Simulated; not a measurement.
**Calculated gradients around a point defect for MgBr2 with an Mg vacancy**

Defect: an Mg vacancy, cell charge -2, 53 atoms; a supercell of MgBr2 (CdI2 type, P-3m1) built from a computed structure from the Materials Project (it need not be an observed phase), with the ions relaxed around the defect (PBE).

```cif
data_Mg17Br36
_symmetry_space_group_name_H-M 'P-3m1'
_symmetry_Int_Tables_number 164
_cell_length_a 11.5724
_cell_length_b 11.5724
_cell_length_c 12.8038
_cell_angle_alpha 90.000
_cell_angle_beta 90.000
_cell_angle_gamma 120.000
loop_
_atom_site_label
_atom_site_type_symbol
_atom_site_symmetry_multiplicity
_atom_site_Wyckoff_symbol
_atom_site_fract_x
_atom_site_fract_y
_atom_site_fract_z
Mg1 Mg 1 b 0.0000 0.0000 0.5000
Mg2 Mg 6 g 0.0000 0.3226 0.0000
Mg3 Mg 6 h 0.0000 0.3327 0.5000
Mg10 Mg 2 d 0.3333 0.6667 0.9986
Mg11 Mg 2 d 0.3333 0.6667 0.5007
Br18 Br 6 i 0.1167 0.2334 0.1214
Br19 Br 6 i 0.1110 0.2220 0.6174
Br20 Br 6 i 0.1107 0.5554 0.1132
Br21 Br 6 i 0.1105 0.5552 0.6175
Br24 Br 6 i 0.4459 0.2229 0.1211
Br25 Br 6 i 0.4450 0.2225 0.6166
```

One atom of each set is listed.

The vacancy sits at fractional position (0.0000, 0.0000, 0.0000).

Level of theory: DFT, PBE, plane waves and PAW, scalar-relativistic, 420 eV cutoff, Γ-centred 2×2×2 k-points, Fermi–Dirac smearing 0.01 eV, cell charge -2.

C_Q = eQV_zz/h, which is 24.18 MHz for Q = 1 b and V_zz = 10²¹ V/m²; η = (V_xx − V_yy)/V_zz.

Moments used: Q(79Br) = 308.7 mb; Q(25Mg) = 199.4 mb.

The last gradient column comes from a run on the pure host: its own cell of 3 atoms at the same lattice, PBE, 10×10×5 k-points, ions relaxed with PBE. Small differences can come from the two k-meshes.

Question: List the sites by distance from the defect with their parameters.

Answer: The run is not spin-polarised.

```tsv
site	atoms alike	distance (Å)	V_zz (10²¹ V/m²)	η	C_Q (MHz)	V_zz (η) in the pure host
Br18	6	2.81	-17.64	0.19	-132	-3.69 (0.00)
Mg2	6	3.73	0.69	0.54	3.33	0.15 (0.00)
Br24	6	4.73	2.43	0.76	18.1	-3.69 (0.00)
Br19	6	5.38	-4.59	0.02	-34.2	-3.69 (0.00)
Br20	6	6.07	-3.73	0.90	-27.9	-3.69 (0.00)
Mg1	1	6.40	0.17	0.00	0.822	0.15 (0.00)
Br25	6	6.63	-4.81	0.00	-35.9	-3.69 (0.00)
Mg10	2	6.68	0.15	0.00	0.702	0.15 (0.00)
Mg3	6	7.47	0.18	0.10	0.872	0.15 (0.00)
Br21	6	7.66	-4.60	0.02	-34.4	-3.69 (0.00)
Mg11	2	9.25	0.19	0.00	0.903	0.15 (0.00)
```

Against the pure host, among the host's own atoms, the gradient tensor moves most on Br18 at 2.81 Å, by 18.42 along its most changed direction (V_zz from -3.69 to -17.64, now along another axis); on Mg11, the farthest listed (9.25 Å), it moves by 0.03. On Br18, Mg2 and Br24 the largest value lies along another axis than in the host, so the two V_zz can't be compared directly.

The defect repeats with the cell of 53 atoms, so it feels its images. Br20, Mg1, Mg10, Mg3, Br21 and Mg11 lie about as near to a second image as to the first, so V_zz and η there (zeros too) aren't those beside a lone defect. A uniform background compensates the cell's charge. Where η is near 1 the sign of V_zz means little.

The relaxation (5 steps) took 78 s of wall time (4.8 min of CPU time) and 6.8 GiB at its peak, on 4 threads of Intel Xeon 6975P-C (Granite Rapids) (x86_64; 16 cores open to the job, memory cap 8.0 GiB, no GPU), a shared host with a load of 0.4 a core.
